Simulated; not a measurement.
¹⁸¹Ta nuclear quadrupole resonance in Ta2O5

Cell: a computed structure from the Materials Project (it need not be an observed phase), taken as it stands.

```
CELL_PARAMETERS angstrom
3.83413 0.00000 0.00000
-0.00073 3.86889 0.00000
-1.91078 -0.85570 21.11611
ATOMIC_POSITIONS crystal
Ta 0.30426 0.90768 0.59757
Ta 0.70715 0.08009 0.40250
Ta 0.95086 0.97535 0.90945
Ta 0.04195 0.00992 0.09049
Ta 0.38304 0.95813 0.77827
Ta 0.60437 0.03077 0.22176
O 0.36226 0.45392 0.78114
O 0.58261 0.53301 0.21905
O 0.79280 0.90584 0.57725
O 0.21677 0.08165 0.42270
O 0.42900 0.97255 0.88371
O 0.54573 0.01381 0.11615
O 0.88890 0.95830 0.80393
O 0.08513 0.02766 0.19601
O 0.35062 0.92779 0.68763
O 0.66141 0.05897 0.31254
O 0.92162 0.47686 0.90794
O 0.01576 0.50953 0.09181
O 0.02146 0.99387 0.99985
O 0.29412 0.40543 0.58215
O 0.71410 0.58288 0.41811
```

Atom numbers follow the list; atoms alike are taken as one site, whose name carries the number of the first.

Method: Kohn–Sham DFT, PBE, plane waves and PAW (field gradients read without the response of the frozen cores, which leaves them typically 4 to 6 % off), scalar-relativistic, 420 eV cutoff, Γ-centred 5×5×1 k-points, Fermi–Dirac smearing 0.02 eV.

¹⁸¹Ta: I = 7/2, Q = 3170 mb (year-2017 value). Static lattice, zero field.

(1) Predict the zero-field ¹⁸¹Ta lines of each site.

Results:

(1) For I = 7/2 and η = 0 the lines are |C_Q|/14 times 1, 2 and 3; η shifts the lowest up most.

| site | atoms | V_zz (10²¹ V/m²) | C_Q (MHz) | η | line frequencies (MHz) |
| --- | --- | --- | --- | --- | --- |
| Ta1 | 1 | 49.0 | 3753 | 0.18 | 299.1, 526.8, 801.4 |
| Ta2 | 2 | 48.7 | 3733 | 0.17 | 292.5, 525.4, 797.6 |
| Ta3 | 3 | -37.5 | -2877 | 0.23 | 241.3, 400.5, 613.2 |
| Ta4 | 4 | -38.1 | -2917 | 0.25 | 249.6, 404.8, 621.2 |
| Ta5 | 5 | -37.8 | -2895 | 0.25 | 250.2, 401.0, 616.2 |
| Ta6 | 6 | -38.4 | -2942 | 0.26 | 257.0, 406.9, 626.1 |

Without spin–orbit coupling the gradients at and beside Ta can be off by some per cent, at some sites by more.

The run took 29 s of wall time (29 s of CPU time) and 0.72 GiB at its peak, on 1 thread of Intel Xeon 6975P-C (Granite Rapids) (x86_64; 16 cores open to the job, memory cap 3.0 GiB, no GPU), a shared host with a load of 0.1 a core.
